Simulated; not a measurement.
**Sn2Pt: the effect of functional**

Crystal: Sn2Pt.

```
CELL_PARAMETERS angstrom
0.00000 3.19094 3.19094
3.19094 0.00000 3.19094
3.19094 3.19094 0.00000
ATOMIC_POSITIONS crystal
Pt 0.00000 0.00000 0.00000
Sn 0.75000 0.75000 0.75000
Sn 0.25000 0.25000 0.25000
```

The cell isn't the ideal one: volume scaled by 0.98.

Alike in all runs:

* Program: an electronic-structure code
* Task: single point
* Potentials or basis: all-electron LAPW, scalar-relativistic
* Cutoff: 249 eV (chosen from the basis error)
* Basis error allowed: 0.002 eV/atom
* k mesh: 7 × 7 × 7
* Occupations: fermi-dirac, width 0.05 eV
* Spin: no spin polarisation

```tsv
functional	pressure (GPa)
LDA	1.5
PBEsol	4.2
r2SCAN	?
```

**Question.** What does the run with functional r2SCAN give?

**Answer.** Pressure 5.8 GPa.

Timing: 3 timed runs behind this (inputs of 3 atoms) needed 5.7 to 9.7 s of wall time each, on 2 threads of AMD EPYC 7R43 (Zen 3). The hosts were shared, and the program was a development build.
